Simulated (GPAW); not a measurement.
# CdTe (F-43m) in GPAW: further runs

The runs below take CdTe through dielectric tensor, equation of state, with PBE, revTPSS+D3(BJ).

Program: GPAW 26.7.0. These are calculated values, not measurements. Logs are shortened: lines on timing, memory, paths and dates and some standing lists are left out, and cuts for length are marked. The log counts tension as positive stress, the text compression.

**What was measured.**

A printed reference work, data compilation reports, for a bulk crystal of CdTe at 0 K: band gap 1.607 eV.

The results are compared with them further down.

**1. The crystal as given**

The structure is cubic, space group F-43m (No. 216). Conventional cell: a = 6.410 Å, b = 6.410 Å, c = 6.410 Å, α = 90.00°, β = 90.00°, γ = 90.00°. Te (site symmetry -43m) is surrounded by 4 Cd at 2.78 Å. Cd (site symmetry -43m) has 4 Te at 2.78 Å as nearest neighbours.

**2. Dielectric tensor, PBE**

Input file run.py:

```python
import numpy as np
from ase import Atoms
from ase.dft.bandgap import bandgap
from ase.io import write
from gpaw import GPAW, PW
from gpaw.response.df import DielectricFunction

atoms = Atoms(['Te', 'Cd'],
              cell=[[0.0, 3.205, 3.205],
                    [3.205, 0.0, 3.205],
                    [3.205, 3.205, 0.0]],
              scaled_positions=[[0.75, 0.75, 0.75],
                                [0.0, 0.0, 0.0]],
              pbc=True)

calc = GPAW(mode=PW(450),
            xc='PBE',
            kpts={'size': (6, 6, 6), 'gamma': True},
            occupations={'name': 'fermi-dirac', 'width': 0.001},
            nbands=18,
            convergence={'density': 1e-06},
            maxiter=150,
            txt='gpaw.txt')
atoms.calc = calc
energy = atoms.get_potential_energy()
calc.write('gs.gpw')
write('result.traj', atoms)
print(f'Energy: {energy:.6f} eV')
print('Fermi level:', round(calc.get_fermi_level(), 4), 'eV')
print(f'Gap: {bandgap(calc)[0]:.4f} eV, direct: {bandgap(calc, direct=True)[0]:.4f} eV')

for size in [(13, 13, 13), (18, 18, 18)]:
    name = 'x'.join(str(n) for n in size)
    dense = calc.fixed_density(kpts={'size': size, 'gamma': True},
                               nbands=35, convergence={'bands': 29, 'eigenstates': 1e-7},
                               update_fermi_level=True, txt=f'dense-{name}.txt')
    dense.write(f'{name}.gpw', mode='all')
    df = DielectricFunction(f'{name}.gpw', frequencies=np.array([0.0]), hilbert=False, eta=0.001,
                            ecut=80, nbands=29, intraband=False, txt=f'df-{name}.txt')
    for xc in ['RPA', 'LR0.1', 'LR0.2']:
        for direction in ['x', 'y', 'z', [0, 1, 1], [1, 0, 1], [1, 1, 0]]:
            e0, e = df.get_macroscopic_dielectric_constant(xc=xc, direction=direction)
            print(f'{name} {xc} {direction}: {e0:.4f} without, {e:.4f} with local fields')
```

Potentials or basis: GPAW PAW data sets (gpaw-data 1.2.1), pw.

On the command line:

```sh
OMP_NUM_THREADS=1 python run.py
```

gpaw.txt:

```text
__  _  _
 | _ |_)|_||  |
 |__||  | ||/\| - 26.7.0

Input parameters:
  mode=PW(ecut=450.00000000000006),
  convergence={'density': 1e-06},
  kpts=MonkhorstPack(size=(6, 6, 6), gamma=True),
  maxiter=150,
  nbands=18,
  occupations=Occupations(name='fermi-dirac', width=0.001),
  xc=XC(name='PBE')

Diagonalizing LCAO Hamiltonian
Converting LCAO to pw mode

                      Te

       Cd

Atoms  # Å, Bohr magnetons
|   | symbol |        x |        y |        z |    initial magnetic moments |
|---|--------|----------|----------|----------|-----------------------------|
| 0 |     Te | 4.807500 | 4.807500 | 4.807500 | ( 0.0000,  0.0000,  0.0000) |
| 1 |     Cd | 0.000000 | 0.000000 | 0.000000 | ( 0.0000,  0.0000,  0.0000) |

Unit cell  # Å
| periodic |        x |        y |        z |  lengths |    angles |
|----------|----------|----------|----------|----------|-----------|
|      yes | 0.000000 | 3.205000 | 3.205000 | 4.532554 | 60.000000 |
|      yes | 3.205000 | 0.000000 | 3.205000 | 4.532554 | 60.000000 |
|      yes | 3.205000 | 3.205000 | 0.000000 | 4.532554 | 60.000000 |

Number of symmetries: 24
Symmetry operations  # r_c * U_cc + t_c -> r_c
|    | kind |            matrix            |
|----|------|------------------------------|
|  0 |  E   |  1, 0, 0,  0, 1, 0,  0, 0, 1 |
|  1 |  σ   |  1, 0, 0,  0, 0, 1,  0, 1, 0 |
|  2 |  σ   |  1, 0,-1,  0, 1,-1,  0, 0,-1 |
|  3 |  C3  |  1, 0,-1,  0, 0,-1,  0, 1,-1 |
|  4 |  C3  |  1,-1, 0,  0,-1, 1,  0,-1, 0 |
|  5 |  σ   |  1,-1, 0,  0,-1, 0,  0,-1, 1 |
|  6 |  σ   |  0, 1, 0,  1, 0, 0,  0, 0, 1 |
|  7 |  C3  |  0, 1, 0,  0, 0, 1,  1, 0, 0 |
|  8 |  C2  |  0, 1,-1,  1, 0,-1,  0, 0,-1 |
|  9 |  S4  |  0, 1,-1,  0, 0,-1,  1, 0,-1 |
| 10 |  C3  |  0, 0, 1,  1, 0, 0,  0, 1, 0 |
| 11 |  σ   |  0, 0, 1,  0, 1, 0,  1, 0, 0 |
| 12 |  S4  |  0, 0,-1,  1, 0,-1,  0, 1,-1 |
| 13 |  C3  |  0, 0,-1,  0, 1,-1,  1, 0,-1 |
| 14 |  S4  |  0,-1, 1,  1,-1, 0,  0,-1, 0 |
| 15 |  C2  |  0,-1, 1,  0,-1, 0,  1,-1, 0 |
| 16 |  C3  |  0,-1, 0,  1,-1, 0,  0,-1, 1 |
| 17 |  S4  |  0,-1, 0,  0,-1, 1,  1,-1, 0 |
| 18 |  S4  | -1, 1, 0, -1, 0, 1, -1, 0, 0 |
| 19 |  C3  | -1, 1, 0, -1, 0, 0, -1, 0, 1 |
| 20 |  C3  | -1, 0, 1, -1, 1, 0, -1, 0, 0 |
| 21 |  S4  | -1, 0, 1, -1, 0, 0, -1, 1, 0 |
| 22 |  σ   | -1, 0, 0, -1, 1, 0, -1, 0, 1 |
| 23 |  C2  | -1, 0, 0, -1, 0, 1, -1, 1, 0 |

BZ-sampling:
  Number of BZ points: 216
  Number of IBZ points: 16

  Monkhorst-Pack size: [6, 6, 6]
  Monkhorst-Pack shift: [0.08333333333333333, 0.08333333333333333, 0.08333333333333333]

K-points  # in reciprocal-cell coordinates
|     |                                coordinates |     weight |
|-----|--------------------------------------------|------------|
|   0 | (  0.00000000,   0.00000000,   0.00000000) | 0.00462963 |
|   1 | (  0.16666667,   0.16666667,   0.00000000) | 0.02777778 |
|   2 | (  0.16666667,   0.16666667,   0.16666667) | 0.03703704 |
|   3 | (  0.33333333,   0.16666667,   0.16666667) | 0.05555556 |
|   4 | (  0.33333333,   0.33333333,  -0.33333333) | 0.05555556 |
|   5 | (  0.33333333,   0.33333333,   0.00000000) | 0.02777778 |
|   6 | (  0.33333333,   0.33333333,   0.16666667) | 0.11111111 |
|   7 | (  0.33333333,   0.33333333,   0.33333333) | 0.03703704 |
|   8 | (  0.50000000,   0.33333333,  -0.33333333) | 0.11111111 |
|   9 | (  0.50000000,   0.33333333,  -0.16666667) | 0.05555556 |
| ... |                                            |            |
|  15 | (  0.50000000,   0.50000000,   0.50000000) | 0.01851852 |

Plane wave coefficients: 1458
Cutoff: 450.00000000000006 eV

Spin-components: 1 (collinear spins)
Bands:           18
Projectors:      11
Spin-degeneracy: 2
Datatype:        complex128

Parallelization:
  kpt:    1
  domain: 1
  band:   1

Density:
  Valence electrons: 18.0
  Components: 1
  Grid points: [24 24 24]
  Charge: 0.0  # |e|

Potential:
  Grid points: [24 24 24]

species:
  Te:
    name:    Tellurium
    Z:       52.0
    valence: 6
    core:    46
    charge:  0.0  # [|e|]
    compensation charges:
      type: gauss
      rc: 0.36  # [Å]
      lmax: 2
    cutoffs:
      filter: 2.09  # [Å]
      core: 3.17  # [Å]
    projectors
    | kind |    occ | energy [eV] | rcut [Å] |
    |------|--------|-------------|----------|
    |   5s |  2.000 |     -15.089 |    1.180 |
    |   5p |  4.000 |      -5.955 |    1.196 |
    |    s |        |      12.123 |    1.180 |
    |    p |        |      21.256 |    1.196 |
    |    d |        |       0.000 |    1.238 |

    Using partial waves for Te as LCAO basis

  Cd:
    name:    Cadmium
    Z:       48.0
    valence: 12
    core:    36
    charge:  0.0  # [|e|]
    compensation charges:
      type: gauss
      rc: 0.38  # [Å]
      lmax: 2
    cutoffs:
      filter: 2.12  # [Å]
      core: 2.62  # [Å]
    projectors
    | kind |    occ | energy [eV] | rcut [Å] |
    |------|--------|-------------|----------|
    |   5s |  2.000 |      -5.655 |    1.191 |
    |   5p |  0.000 |      -1.186 |    1.228 |
    |   4d | 10.000 |     -11.739 |    1.164 |
    |    s |        |      21.556 |    1.191 |
    |    p |        |      26.026 |    1.228 |
    |    d |        |      15.473 |    1.164 |

    Using partial waves for Cd as LCAO basis

Reference energy: -336963.801770  # eV

eigensolver:
  PPCG
  Converge bands: occupied
  niter=2

density mixing:
  MSR1-Mixer
  Pratt-step length: 0.05
  Maximum mixing coefficient: 0.75
  Old densities: 10
  SVD Regularization: 0.005
  Good broyden scale: 1.0
  Trust region scale: 1.0
  Backstep threshold: 4.0
  History deletion threshold: 6.0
  Fourier metric: weight=20.0, sigma=0.015

occupation numbers:
  Fermi-Dirac:
    width: 0.0010  # eV

poisson solver:
  ecut: 3600.0000000000005  # eV

xc functional:
  name: PBE with 2 nearest neighbor stencil

convergence criteria:
- Maximum integral of absolute [dens]ity change: 1e-06 electrons / valence electron
- Maximum [total energy] change in last 3 cyles: 0.0005 eV / valence electron
- Maximum integral of absolute [eigenst]ate change: 4e-08 eV^2 / valence electron
maximum number of iterations: 150

SCF iterations
|iter     | |      energy | eigst |  dens |
|---------|-|-------------|-------|-------|
|iter:   1| |   -5.186472 | -0.44 |       |
|iter:   2| |   -5.142220 | -2.39 | -1.25 |
|iter:   3| |   -4.971439 | -1.78 | -1.30 |
|iter:   4| |   -4.970335 | -3.36 | -1.79 |
|iter:   5| |   -4.969965c| -3.85 | -2.24 |
|iter:   6| |   -4.970003c| -5.50 | -2.95 |
|iter:   7| |   -4.970007c| -6.70 | -3.56 |
|iter:   8| |   -4.970007c| -7.90c| -4.47 |
|iter:   9| |   -4.970007c| -8.41c| -5.33 |
|iter:  10| |   -4.970007c| -8.92c| -5.92 |
|iter:  11| |   -4.970007c| -9.34c| -6.41c|

Converged in 11 steps
Energy contributions relative to reference atoms: (reference = -336963.801770)

Energy contributions:
  Kinetic:          22.401531
  Coulomb:         -20.248127
  Zero:              0.294830
  External:          0.000000
  Xc:               -7.418241
  Entropy:          -0.000000
  Spinorbit:         0.000000
  ----------------------------
  Free energy:      -4.970007
  Extrapolated:     -4.970007

dipole moment: (-16.506113, -16.506113, -16.506113)  # |e|*Ang

Fermi level: 4.434
Eigenvalues  # (at kpt = [0.000, 0.000, 0.000])
| band index |      eig [eV] | occ [0-2] |
|------------|---------------|-----------|
|          0 |        -7.266 |     2.000 |
|          1 |        -4.270 |     2.000 |
|          2 |        -4.270 |     2.000 |
|          3 |        -4.270 |     2.000 |
|          4 |        -3.982 |     2.000 |
|          5 |        -3.982 |     2.000 |
[... 10 lines left out ...]
|         16 |        14.189 |     0.000 |
|         17 |        14.189 |     0.000 |

Gap: 0.868 eV
Transition (v -> c):
  (s=0, k=0, n=8, [0.00, 0.00, 0.00]) -> (s=0, k=0, n=9, [0.00, 0.00, 0.00])
No difference between direct/indirect transitions
# Writing to gs.gpw (mode='')
```

Run time: 7.4 min. Hardware: 1 thread of Intel Xeon at 2.70GHz, shared host; peak memory 0.61 GiB.

Results:

```yaml
Free_energy: -4.9700 eV
Band_gap_on_the_k_mesh: 0.87 eV, direct
Electronic_dielectric_tensor_diagonal: 7.84
```

Electronic dielectric tensor:
```
7.84 0.00 0.00
0.00 7.84 0.00
0.00 0.00 7.84
```

Caveat: the long-wavelength limit can be off by several per cent where d states take part; spin-orbit coupling is left out, which moves the levels of the heavy elements.

**3. Equation of state, PBE**

Input file run.py:

```python
from ase.eos import EquationOfState
from ase.io import Trajectory, read
from ase.units import GPa
from gpaw import GPAW

atoms = read('POSCAR')

traj = Trajectory('eos.traj', 'w')
volumes, energies = [], []
for x in [0.94, 0.96, 0.98, 1.0, 1.02, 1.04, 1.06]:
    a = atoms.copy()
    a.set_cell(atoms.cell * x**(1 / 3), scale_atoms=True)
    calc = GPAW(mode='lcao',
                h=0.18,
                basis='dz(dzp)',
                xc='PBE',
                kpts={'size': (6, 6, 6), 'gamma': True},
                occupations={'name': 'fermi-dirac', 'width': 0.05},
                convergence={'density': 1e-05, 'energy': 1e-05},
                maxiter=150,
                txt=f'eos-{x:.2f}.txt')
    a.calc = calc
    energies.append(a.get_potential_energy(force_consistent=True))
    volumes.append(a.get_volume())
    calc.write(f'eos-{x:.2f}.gpw')
    traj.write(a)
    print(f'{x:.2f} {volumes[-1]:10.4f} A^3 {energies[-1]:14.6f} eV', flush=True)

v0, e0, B = EquationOfState(volumes, energies, eos='birchmurnaghan').fit()
print(f'V0 = {v0:.4f} A^3, E0 = {e0:.6f} eV, B0 = {B / GPa:.2f} GPa')
```

Input file POSCAR:

```
CdTe
1.0
    0.0000000000      3.2050000000      3.2050000000
    3.2050000000      0.0000000000      3.2050000000
    3.2050000000      3.2050000000      0.0000000000
Te Cd
1 1
Direct
    0.7500000000      0.7500000000      0.7500000000
    0.0000000000      0.0000000000      0.0000000000
```

Potentials or basis: GPAW PAW data sets (gpaw-data 1.2.1), lcao:dz(dzp).

On the command line:

```sh
OMP_NUM_THREADS=1 python run.py
```

Run time: 1.8 min. Hardware: 1 thread of Intel Xeon Platinum 8375C at 2.90GHz (Ice Lake), shared host; peak memory 0.25 GiB.

The run converged, but some of its settings lie outside the range that counts as converged, so its numbers aren't taken as properties of the crystal.

Results:

- Equilibrium volume: 35.82 Å³/atom (rough: see the caveat)
- Bulk modulus: 43 GPa (rough)

Caveat: the minimum lies near or beyond the end of the volumes run; the basis of atomic orbitals isn't converged, which shifts pressures, moduli and gaps.

**4. Equation of state, revTPSS+D3(BJ)**

Input file run.py:

```python
from ase.calculators.mixing import SumCalculator
from ase.eos import EquationOfState
from ase.io import Trajectory, read
from ase.units import GPa
from dftd3.ase import DFTD3
from gpaw import GPAW, PW

atoms = read('CdTe.xyz')

traj = Trajectory('eos.traj', 'w')
volumes, energies = [], []
for x in [0.94, 0.96, 0.98, 1.0, 1.02, 1.04, 1.06]:
    a = atoms.copy()
    a.set_cell(atoms.cell * x**(1 / 3), scale_atoms=True)
    calc = GPAW(mode=PW(600),
                xc='MGGA_X_REVTPSS+MGGA_C_REVTPSS',
                kpts={'size': (6, 6, 6), 'gamma': True},
                occupations={'name': 'fermi-dirac', 'width': 0.05},
                nbands=18,
                convergence={'density': 1e-05, 'energy': 1e-05},
                eigensolver='davidson',
                maxiter=150,
                txt=f'eos-{x:.2f}.txt')
    a.calc = SumCalculator([calc, DFTD3(method='revtpss', damping='d3bj')])
    energies.append(a.get_potential_energy())
    volumes.append(a.get_volume())
    p = -a.get_stress()[:3].mean() / GPa
    calc.write(f'eos-{x:.2f}.gpw')
    traj.write(a)
    print(f'{x:.2f} {volumes[-1]:10.4f} A^3 {energies[-1]:14.6f} eV {p:9.3f} GPa', flush=True)

v0, e0, B = EquationOfState(volumes, energies, eos='birchmurnaghan').fit()
print(f'V0 = {v0:.4f} A^3, E0 = {e0:.6f} eV, B0 = {B / GPa:.2f} GPa')
```

Input file CdTe.xyz:

```xyz
2
Lattice="0.0000000000 3.2050000000 3.2050000000 3.2050000000 0.0000000000 3.2050000000 3.2050000000 3.2050000000 0.0000000000" Properties=species:S:1:pos:R:3 pbc="T T T"
Te     4.8075000000      4.8075000000      4.8075000000
Cd     0.0000000000      0.0000000000      0.0000000000
```

Potentials or basis: GPAW PAW data sets (gpaw-data 1.2.1), pw.

On the command line:

```sh
OMP_NUM_THREADS=1 python run.py
```

Wall time 7 min (1 thread of Intel Xeon Platinum 8375C at 2.90GHz (Ice Lake), shared host); peak memory 0.96 GiB.

The run converged. Its results:

| Item | Value |
| --- | --- |
| Equilibrium volume | 32.80 Å³/atom (rough: see the caveat) |
| Bulk modulus | 46 GPa (rough) |

Energy against volume, from the lowest point:
| volume (Å³/atom) | energy (meV/atom) |
| --- | --- |
| 30.947 | 16.61 |
| 31.605 | 6.57 |
| 32.263 | 1.20 |
| 32.922 | 0.00 |
| 33.580 | 2.49 |
| 34.239 | 8.27 |
| 34.897 | 16.96 |

Caveat: the PAW data sets were made with another functional, which shifts forces and pressure a little. The run has no spin-orbit coupling, so splittings on Te are missing.

**5. Comparison with measurements**

Step 2. Against the measured gap of CdTe, 1.607 eV (0 K; a printed reference work, data compilation), the calculated 0.87 eV is off by -0.74 eV. Spin-orbit coupling on Cd, Te is left out. The value is that of PBE on a finite k mesh, which can miss the band edges, without temperature or zero-point motion. Semilocal functionals fall short of measured gaps as a rule.
